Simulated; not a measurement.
Input, command and steps of a relaxation.

```yaml
crystal:
  lattice:
    - [6.5470589151, 0.0, 0.0]
    - [-3.2735294576, 5.6699193405, 0.0]
    - [0.0, 0.0, 11.5985576856]
  atoms:
    - { symbol: Rb, position: [0.0, 0.0, 0.25] }
    - { symbol: Rb, position: [0.0, 0.0, 0.75] }
    - { symbol: Rb, position: [0.3333333333, 0.6666666667, 0.5804228278] }
    - { symbol: Rb, position: [0.6666666667, 0.3333333333, 0.0804228278] }
    - { symbol: Rb, position: [0.6666666667, 0.3333333333, 0.4195771722] }
    - { symbol: Rb, position: [0.3333333333, 0.6666666667, 0.9195771722] }
    - { symbol: Sb, position: [0.3333333333, 0.6666666667, 0.25] }
    - { symbol: Sb, position: [0.6666666667, 0.3333333333, 0.75] }
basis:
  ecutwfc: 420
kpoints:
  mp_grid: { grid: [6, 6, 4] }
hamiltonian:
  xc: pbe
scf:
  occupations: { method: gaussian, width: 0.01 }
output:
  forces: true
  stress: true
  eigenvalues: true
relax:
  adjacent_minimum: "off"
  f_tol: 0.01
  max_steps: 30
  cell: { stress_tol: 0.1, fix: [volume] }
```

```bash
dft run input.yaml --threads 2 --pin off --max-ram 5120MiB --backend cpu --events-out ev --progress --plain --runs-dir out
```

Method: DFT PBE, scalar-relativistic, plane waves, PAW.

The volume is held at 1.06 times that of the relaxed cell.

Of 4 frames 3 are shown, positions in Å and forces in eV/Å; the SCF threshold varies from step to step. Steps run on the plane waves of an earlier cell, with a Pulay correction in the pressure. The basis is chosen afresh for the last frame, the zero of the energies, and at times for earlier ones too; energy and pressure step there, also at an unchanged geometry.

```xyz
8
Lattice="6.5471 0.0000 0.0000 -3.2735 5.6699 0.0000 0.0000 0.0000 11.5986" Properties=species:S:1:pos:R:3:forces:R:3 pbc="T T T" step=1 free_energy_over_end_meV_per_atom=0.05 pressure_GPa=-0.51
Rb    0.0000    0.0000    2.8996    0.0000    0.0000    0.0000
Rb    0.0000    0.0000    8.6989    0.0000    0.0000    0.0000
Rb    0.0000    3.7799    6.7321    0.0000    0.0000   -0.0175
Rb    3.2735    1.8900    0.9328    0.0000    0.0000   -0.0175
Rb    3.2735    1.8900    4.8665    0.0000    0.0000    0.0175
Rb    0.0000    3.7799   10.6658    0.0000    0.0000    0.0175
Sb    0.0000    3.7799    2.8996    0.0000    0.0000    0.0000
Sb    3.2735    1.8900    8.6989    0.0000    0.0000    0.0000
8
Lattice="6.5465 0.0000 0.0000 -3.2732 5.6694 0.0000 0.0000 0.0000 11.6006" Properties=species:S:1:pos:R:3:forces:R:3 pbc="T T T" step=2 free_energy_over_end_meV_per_atom=0.02 pressure_GPa=-0.51
Rb    0.0000    0.0000    2.9001    0.0000    0.0000    0.0000
Rb    0.0000    0.0000    8.7004    0.0000    0.0000    0.0000
Rb    0.0000    3.7796    6.7297    0.0000    0.0000   -0.0114
Rb    3.2732    1.8898    0.9294    0.0000    0.0000   -0.0114
Rb    3.2732    1.8898    4.8708    0.0000    0.0000    0.0114
Rb    0.0000    3.7796   10.6711    0.0000    0.0000    0.0114
Sb    0.0000    3.7796    2.9001    0.0000    0.0000    0.0000
Sb    3.2732    1.8898    8.7004    0.0000    0.0000    0.0000
8
Lattice="6.5463 0.0000 0.0000 -3.2732 5.6693 0.0000 0.0000 0.0000 11.6012" Properties=species:S:1:pos:R:3:forces:R:3 pbc="T T T" step=4 free_energy_over_end_meV_per_atom=0.00 pressure_GPa=-0.50
Rb    0.0000    0.0000    2.9003    0.0000    0.0000    0.0000
Rb    0.0000    0.0000    8.7009    0.0000    0.0000    0.0000
Rb    0.0000    3.7795    6.7235    0.0000    0.0000   -0.0003
Rb    3.2732    1.8898    0.9229    0.0000    0.0000   -0.0003
Rb    3.2732    1.8898    4.8778    0.0000    0.0000    0.0003
Rb    0.0000    3.7795   10.6784    0.0000    0.0000    0.0003
Sb    0.0000    3.7795    2.9003    0.0000    0.0000    0.0000
Sb    3.2732    1.8898    8.7009    0.0000    0.0000    0.0000
```

Time: 56 s on 2 threads of Arm Neoverse V1 (shared host), peak memory 0.84 GiB.